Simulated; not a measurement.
**Structure relaxation of CoGe**

Method: DFT PBE, scalar-relativistic, plane waves, PAW. Cutoff 420 eV, Γ-centred k mesh, Gaussian smearing, no spin polarisation in the final step.

The start is a database structure of CoGe, space group P2_13 (No. 198).

```yaml
crystal:
  lattice:
    - [4.57947, 0.00000, 0.00000]
    - [0.00000, 4.57947, 0.00000]
    - [0.00000, 0.00000, 4.57947]
  atoms:
    - { symbol: Co, position: [0.13683, 0.13683, 0.13683] }
    - { symbol: Co, position: [0.36317, 0.86317, 0.63683] }
    - { symbol: Co, position: [0.63683, 0.36317, 0.86317] }
    - { symbol: Co, position: [0.86317, 0.63683, 0.36317] }
    - { symbol: Ge, position: [0.83981, 0.83981, 0.83981] }
    - { symbol: Ge, position: [0.66019, 0.16019, 0.33981] }
    - { symbol: Ge, position: [0.33981, 0.66019, 0.16019] }
    - { symbol: Ge, position: [0.16019, 0.33981, 0.66019] }
```

Steps on the 4×4×4 mesh (8 atoms). 4 of 4 steps are shown, and the free energy counts from the last. Trial steps that were taken back and renewals of the plane-wave basis can be among the rows.

| step | ΔF (meV/atom) | V (Å³/atom) | P (GPa) | largest force component (eV/Å) |
| --- | --- | --- | --- | --- |
| 1 | 8.9 | 12.00 | 6.79 | 0.056 |
| 2 | 1.1 | 12.30 | 2.01 | 0.014 |
| 3 | 0.3 | 12.44 | 0.12 | 0.004 |
| 4 | 0.0 | 12.44 | 0.15 | 0.004 |

A final relaxation ran on a 8×8×8 mesh. The relaxed crystal, P2_13 (No. 198):

```
Co Ge
1.0
     4.63477    0.00000    0.00000
     0.00000    4.63477    0.00000
     0.00000    0.00000    4.63477
Co Ge
4 4
Direct
  0.13608 0.13608 0.13608
  0.36392 0.86392 0.63608
  0.63608 0.36392 0.86392
  0.86392 0.63608 0.36392
  0.83948 0.83948 0.83948
  0.66052 0.16052 0.33948
  0.33948 0.66052 0.16052
  0.16052 0.33948 0.66052
```

```json
{
  "Volume per atom": "12.45 Å³",
  "Density": "8.78 g/cm³",
  "Energy over the elements": "-0.19 eV/atom",
  "Gap on the 8×8×8 mesh": "0 eV (a metal)"
}
```

Energies over the elements count from the elements' standard structures at the same level, with no empirical corrections.

The final run used a 8×8×8 mesh on its 8-atom cell and 0.10 eV smearing. For metals, differences of a few meV/atom aren't resolved.

Symmetry constrained the relaxation, so the result can be a saddle point.

Cost: 3 runs of about 3.2 core-minutes in all, on Arm Neoverse V1 (shared hosts).